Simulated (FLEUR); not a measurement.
# CuO (P4/mmm) in FLEUR: notebook, part 2 of 2

FLEUR MaX-R8.1 (later development tree).

### 3 Equation of state, LDA, 10.54 Å³/atom (volume scaled by 0.94)

Changes to inp.xml since step 2:

```diff
@@ -6,3 +6,3 @@
    <calculationSetup>
-      <cutoffs Kmax="5.08" Gmax="15.7" GmaxXC="15.7" numbands="0"/>
+      <cutoffs Kmax="5.24" Gmax="16.2" GmaxXC="16.2" numbands="0"/>
       <scfLoop itmax="60" minDistance="0.00001" maxIterBroyd="15" imix="Anderson" alpha="0.05" precondParam="0.0" spinf="2.0" sdNocoIR="T"/>
@@ -24,3 +24,3 @@
       <xi:include xmlns:xi="http://www.w3.org/2001/XInclude" href="sym.xml"> </xi:include>
-      <bulkLattice scale="1.0">
+      <bulkLattice scale="0.9795861087">
          <bravaisMatrix>
@@ -34,3 +34,3 @@
       <species name="Copper (Cu)" element="Cu" atomicNumber="29">
-         <mtSphere radius="1.93" gridPoints="639" logIncrement="0.019"/>
+         <mtSphere radius="1.87" gridPoints="639" logIncrement="0.019"/>
          <atomicCutoffs lmax="8" lnonsphr="8"/>
@@ -49,3 +49,3 @@
       <species name="Oxygen (O)" element="O" atomicNumber="8">
-         <mtSphere radius="1.47" gridPoints="487" logIncrement="0.022"/>
+         <mtSphere radius="1.43" gridPoints="487" logIncrement="0.022"/>
          <atomicCutoffs lmax="8" lnonsphr="8"/>
```

Potentials or basis: all-electron, FLAPW.

The run is started by

```sh
inpgen -f crystal.txt -profile fastHighL
# inp.xml edited to the form shown
fleur_MPI
```

The log of the run:

```text
Welcome to FLEUR        (www.flapw.de)
      MaX-Release 8.1          (www.max-centre.eu)

 ========== k-point set info ==========
 Selected k-point list: default-1
 k-point list type: mesh
 7 x 7 x 7
 Number of k points: 40

 ------------Calculation Setup---------------------------
 Number of MPI-tasks      :            1
 Number of PE/node        :            1
 Number of OMP-threads    :            1
 Most efficient MPI parallelization for:
           1           2           4           5           8          10          20          40
 Additional eigenvalue parallelization possible
 Number of basis functions:         1266
 Approximate size of matrices (H+S) per k-point:         0.024 GB
 --------------------------------------------------------
 Iteration:     1   Distance:      47.71075016 me/bohr^3
 Iteration:     2   Distance:      36.34456734 me/bohr^3
 Iteration:     3   Distance:      15.10508546 me/bohr^3
 Iteration:     4   Distance:      13.36587972 me/bohr^3
 Iteration:     5   Distance:       6.41748907 me/bohr^3
 Iteration:     6   Distance:       4.78016618 me/bohr^3
 Iteration:     7   Distance:       3.10666556 me/bohr^3
 Iteration:     8   Distance:       1.65684977 me/bohr^3
 Iteration:     9   Distance:       1.36166544 me/bohr^3
 Iteration:    10   Distance:       0.74817082 me/bohr^3
[... 6 lines left out ...]
 Iteration:    17   Distance:       0.00896296 me/bohr^3
 Iteration:    18   Distance:       0.00645336 me/bohr^3
 Iteration:    19   Distance:       0.00141043 me/bohr^3
 Iteration:    20   Distance:       0.00087834 me/bohr^3
 Iteration:    21   Distance:       0.00038306 me/bohr^3
 Iteration:    22   Distance:       0.00019827 me/bohr^3
 Iteration:    23   Distance:       0.00006088 me/bohr^3
 Iteration:    24   Distance:       0.00001839 me/bohr^3
 Iteration:    25   Distance:       0.00001801 me/bohr^3
 Iteration:    26   Distance:       0.00000119 me/bohr^3

 ********************************************************************
 Run finished successfully
 Stop message:
   all done
 ********************************************************************
```

out.xml (last iteration):

```text
<iteration numberForCurrentRun="   26" overallNumber="   26">
         <energyParameters units="Htr">
            <atomicEP atomType="1" spin="1" branch="4s" branchLowest="-3.84" branchHighest="2.90" value="-0.0194821903"/>
            <atomicEP atomType="1" spin="1" branch="4p" branchLowest="-2.26" branchHighest="3.66" value="0.1172170683"/>
            <atomicEP atomType="1" spin="1" branch="3d" branchLowest="-9.99" branchHighest="0.34" value="0.1216846803"/>
            <atomicEP atomType="1" spin="1" branch="4f" branchLowest="-9.99" branchHighest="4.95" value="0.4354611184"/>
[... 177 lines left out ...]
            </atomTypeDependentContributions>
            <tkbTimesEntropy value="0.0010735640"/>
            <freeEnergy value="-5181.7779993171"/>
            <extrapolationTo0K value="-5181.7774625352"/>
         </totalEnergy>
         <densityConvergence units="me/bohr^3">
            <chargeDensity spin="1" distance="0.0000011860"/>
         </densityConvergence>
      </iteration>
```

It took 15 min on 1 thread of Arm Neoverse V1, shared host; peak memory 0.13 GiB.

What came out:

```yaml
Free_energy: -141003.3626 eV
Band_gap_on_the_k_mesh: none (metal or under the smearing width)
Valence_electrons_inside_the_program's_atomic_spheres: Cu 17.01, 16.99; O 4.58, 4.53 (radii Cu 1.87, O 1.43 bohr)
```

Caveat: an odd number of electrons without spin polarisation forces a metal; a magnetic or distorted state may lie lower; the run has no spin polarisation; semilocal functionals often make such compounds metallic where correlation or magnetic order opens a gap, which also shifts bond lengths.

### 4 Equation of state, LDA, 10.77 Å³/atom (volume scaled by 0.96)

Changes to inp.xml since step 3:

```diff
@@ -24,3 +24,3 @@
       <xi:include xmlns:xi="http://www.w3.org/2001/XInclude" href="sym.xml"> </xi:include>
-      <bulkLattice scale="0.9795861087">
+      <bulkLattice scale="0.9864848297">
          <bravaisMatrix>
```

The run is started by

```sh
inpgen -f crystal.txt -profile fastHighL
# inp.xml edited to the form shown
fleur_MPI
```

It took 16 min on 1 thread of Arm Neoverse V1, shared host; peak memory 0.13 GiB.

Results (log left out):

* Free energy: -141003.3281 eV
* Band gap on the k mesh: none (metal or under the smearing width)
* Valence electrons inside the program's atomic spheres: Cu 17.00, 16.98; O 4.57, 4.52 (radii Cu 1.87, O 1.43 bohr)

Caveat: an odd number of electrons without spin polarisation forces a metal; a magnetic or distorted state may lie lower; the run has no spin polarisation; semilocal functionals often make such compounds metallic where correlation or magnetic order opens a gap, which also shifts bond lengths.

### 5 Equation of state, LDA, 11.22 Å³/atom

Changes to inp.xml since step 4:

```diff
@@ -24,3 +24,3 @@
       <xi:include xmlns:xi="http://www.w3.org/2001/XInclude" href="sym.xml"> </xi:include>
-      <bulkLattice scale="0.9864848297">
+      <bulkLattice scale="1.0000000000">
          <bravaisMatrix>
```

The run is started by

```sh
inpgen -f crystal.txt -profile fastHighL
# inp.xml edited to the form shown
fleur_MPI
```

Run time: 17 min. Hardware: 1 thread of Arm Neoverse V1, shared host; peak memory 0.14 GiB.

It converged, with:

- Free energy: -141003.1804 eV
- Band gap on the k mesh: none (metal or under the smearing width)
- Valence electrons inside the program's atomic spheres: Cu 16.98, 16.95; O 4.54, 4.50 (radii Cu 1.87, O 1.43 bohr)

Caveat: an odd number of electrons without spin polarisation forces a metal; a magnetic or distorted state may lie lower; the run has no spin polarisation; semilocal functionals often make such compounds metallic where correlation or magnetic order opens a gap, which also shifts bond lengths.

### 6 Equation of state, LDA, 11.67 Å³/atom (volume scaled by 1.04)

Changes to inp.xml since step 5:

```diff
@@ -24,3 +24,3 @@
       <xi:include xmlns:xi="http://www.w3.org/2001/XInclude" href="sym.xml"> </xi:include>
-      <bulkLattice scale="1.0000000000">
+      <bulkLattice scale="1.0131594038">
          <bravaisMatrix>
```

Potentials or basis: all-electron, FLAPW.

The run is started by

```sh
inpgen -f crystal.txt -profile fastHighL
# inp.xml edited to the form shown
fleur_MPI
```

It took 20 min on 1 thread of Arm Neoverse V1, shared host; peak memory 0.14 GiB.

The run converged. Its results:

| Quantity | Value |
| --- | --- |
| Free energy | -141002.9475 eV |
| Band gap on the k mesh | none (metal or under the smearing width) |
| Valence electrons inside the program's atomic spheres | Cu 16.96, 16.93; O 4.52, 4.48 (radii Cu 1.87, O 1.43 bohr) |

Caveat: an odd number of electrons without spin polarisation forces a metal; a magnetic or distorted state may lie lower; the run has no spin polarisation; semilocal functionals often make such compounds metallic where correlation or magnetic order opens a gap, which also shifts bond lengths.

### 7 Equation of state, LDA, 11.89 Å³/atom (volume scaled by 1.06)

Changes to inp.xml since step 6:

```diff
@@ -24,3 +24,3 @@
       <xi:include xmlns:xi="http://www.w3.org/2001/XInclude" href="sym.xml"> </xi:include>
-      <bulkLattice scale="1.0131594038">
+      <bulkLattice scale="1.0196128224">
          <bravaisMatrix>
```

The run is started by

```sh
inpgen -f crystal.txt -profile fastHighL
# inp.xml edited to the form shown
fleur_MPI
```

Wall time 20 min (1 thread of Arm Neoverse V1, shared host); peak memory 0.14 GiB.

The run converged. Its results:

| Property | Result |
| --- | --- |
| Free energy | -141002.8047 eV |
| Band gap on the k mesh | none (metal or under the smearing width) |
| Valence electrons inside the program's atomic spheres | Cu 16.96, 16.92; O 4.51, 4.47 (radii Cu 1.87, O 1.43 bohr) |

Caveat: an odd number of electrons without spin polarisation forces a metal; a magnetic or distorted state may lie lower; the run has no spin polarisation; semilocal functionals often make such compounds metallic where correlation or magnetic order opens a gap, which also shifts bond lengths.

### 8 Equation of state, LDA

This step only gathers the single runs of the series.

What came out:

```
Equilibrium volume                        : 10.40 Å³/atom (rough: see the caveat)
Bulk modulus at fixed shape and positions : 182 GPa (rough)
```

Energy against volume, from the lowest point:
| volume (Å³/atom) | energy (meV/atom) |
| --- | --- |
| 10.545 | 0.00 |
| 10.769 | 5.75 |
| 11.218 | 30.37 |
| 11.667 | 69.17 |
| 11.891 | 92.97 |

Caveat: the minimum lies near or beyond the end of the volumes run; the cell was scaled at fixed shape and fractional positions, which overstates the stiffness of a crystal with free parameters, most of all of layers and chains; the run has no spin polarisation.
